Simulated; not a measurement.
**Structure relaxation of BeH₂**

Computed with DFT PBE, scalar-relativistic, plane waves, PAW. Cutoff 420 eV, Γ-centred k mesh, Gaussian smearing, no spin polarisation in the final step.

A relaxed cell is given with its space group left out.

```yaml
crystal:
  lattice:
    - [-2.07202, 4.48451, 3.82197]
    - [2.07202, -4.48451, 3.82197]
    - [2.07202, 4.48451, -3.82197]
  atoms:
    - { symbol: Be, position: [0.25000, 0.75000, 0.50000] }
    - { symbol: Be, position: [0.75000, 0.25000, 0.50000] }
    - { symbol: Be, position: [0.16779, 0.61963, 0.78742] }
    - { symbol: Be, position: [0.66779, 0.88037, 0.54816] }
    - { symbol: Be, position: [0.33221, 0.11963, 0.45184] }
    - { symbol: Be, position: [0.83221, 0.38037, 0.21258] }
    - { symbol: H, position: [0.56393, 0.37725, 0.63672] }
    - { symbol: H, position: [0.25948, 0.07279, 0.63672] }
    - { symbol: H, position: [0.75948, 0.12275, 0.18668] }
    - { symbol: H, position: [0.93607, 0.57279, 0.81332] }
    - { symbol: H, position: [0.68920, 0.22390, 0.91310] }
    - { symbol: H, position: [0.18920, 0.27610, 0.46530] }
    - { symbol: H, position: [0.31080, 0.77610, 0.08690] }
    - { symbol: H, position: [0.81080, 0.72390, 0.53470] }
    - { symbol: H, position: [0.06393, 0.42721, 0.18668] }
    - { symbol: H, position: [0.24052, 0.87725, 0.81332] }
    - { symbol: H, position: [0.74052, 0.92721, 0.36328] }
    - { symbol: H, position: [0.43607, 0.62275, 0.36328] }
```

Formation energies are uncorrected and refer to the elements' standard structures at the same level (H₂ as a molecule).

Question: What space group does it have?

Answer: Ibam (No. 72). Conventional cell: a = 4.144 Å, b = 8.969 Å, c = 7.644 Å. Be on Wyckoff site b (2 atoms of the primitive cell) has 4 H at 1.43 Å; Be on Wyckoff site j (4 atoms of the primitive cell) is coordinated by 4 H at 1.43–1.44 Å; around H on Wyckoff site k (8 atoms of the primitive cell) lie 2 Be at 1.43 Å; H on Wyckoff site j (4 atoms of the primitive cell) has 2 Be at 1.44 Å.

Question: What is its formation energy per atom?

Answer: -0.053 eV/atom.

Question: Is it a metal?

Answer: No, the gap on the 6×6×6 mesh is 5.44 eV.

The final run used a 6×6×6 mesh on its 18-atom cell and 0.02 eV smearing.

Cost: 2 runs of about 0.81 core-minutes in all, on Intel Xeon Platinum 8259CL (Skylake/Cascade Lake) (shared hosts).